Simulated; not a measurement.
Single points with r2SCAN, PAW, spin-restricted, at the geometries given.

Task: Which of them gave these results: gap on the mesh 3.81 eV, pressure -1.6 GPa, largest force 0.14 eV/Å, largest positive Bader charge +1.52 e?
A.
Cs2TeI6 (500 eV, 4×4×4 mesh on the cell that ran, as a rule the primitive one, fermi-dirac 0.1 eV)
Space group Fm-3m (No. 225). a = 11.635 Å, b = 11.635 Å, c = 11.635 Å, α = 90.00°, β = 90.00°, γ = 90.00°
```csv
atom,site,symmetry,x,y,z
I,24e,4m.m,0.2500,0.0000,0.0000
Cs,8c,-43m,0.2500,0.7500,0.7500
Te,4a,m-3m,0.0000,0.0000,0.0000
```
B.
LiAu (500 eV, 11×11×11 mesh on the cell that ran, as a rule the primitive one, fermi-dirac 0.1 eV)
```cif
data_structure
_symmetry_space_group_name_H-M 'Pm-3m'
_symmetry_Int_Tables_number 221
_cell_length_a 3.0993
_cell_length_b 3.0993
_cell_length_c 3.0993
_cell_angle_alpha 90.000
_cell_angle_beta 90.000
_cell_angle_gamma 90.000
_cell_volume 29.77
loop_
_atom_site_label
_atom_site_type_symbol
_atom_site_symmetry_multiplicity
_atom_site_Wyckoff_symbol
_atom_site_fract_x
_atom_site_fract_y
_atom_site_fract_z
_atom_site_occupancy
Li1 Li 1 a 0.00000 0.00000 0.00000 1
Au1 Au 1 b 0.50000 0.50000 0.50000 1
```
C.
PbClF (500 eV, 6×6×4 mesh on the cell that ran, as a rule the primitive one, fermi-dirac 0.0575 eV)
```cif
data_structure
_symmetry_space_group_name_H-M 'P4/nmm:1'
_symmetry_Int_Tables_number 129
_cell_length_a 4.1592
_cell_length_b 4.1592
_cell_length_c 7.3237
_cell_angle_alpha 90.000
_cell_angle_beta 90.000
_cell_angle_gamma 90.000
_cell_volume 126.70
loop_
_atom_site_label
_atom_site_type_symbol
_atom_site_symmetry_multiplicity
_atom_site_Wyckoff_symbol
_atom_site_fract_x
_atom_site_fract_y
_atom_site_fract_z
_atom_site_occupancy
Pb1 Pb 2 c 0.00000 0.50000 0.20000 1
F1 F 2 a 0.00000 0.00000 0.00000 1
Cl1 Cl 2 c 0.00000 0.50000 0.65000 1
```

Result: C. The others gave LiAu: no gap, -0.2 GPa; Cs2TeI6: gap 1.54 eV, 1.3 GPa.

Origins: LiAu, a known structure type with other elements, at an estimated volume; Cs2TeI6, a database entry at a rescaled volume; PbClF, a database entry at a rescaled volume. Caveats for one or more cells: no spin-orbit coupling, which can shift this gap by tenths of an eV.

Timing: 3 timed runs behind this (inputs of 2 to 9 atoms) took 9.4 to 91 s of wall time each, on one thread (processor not recorded). The program was a development build.
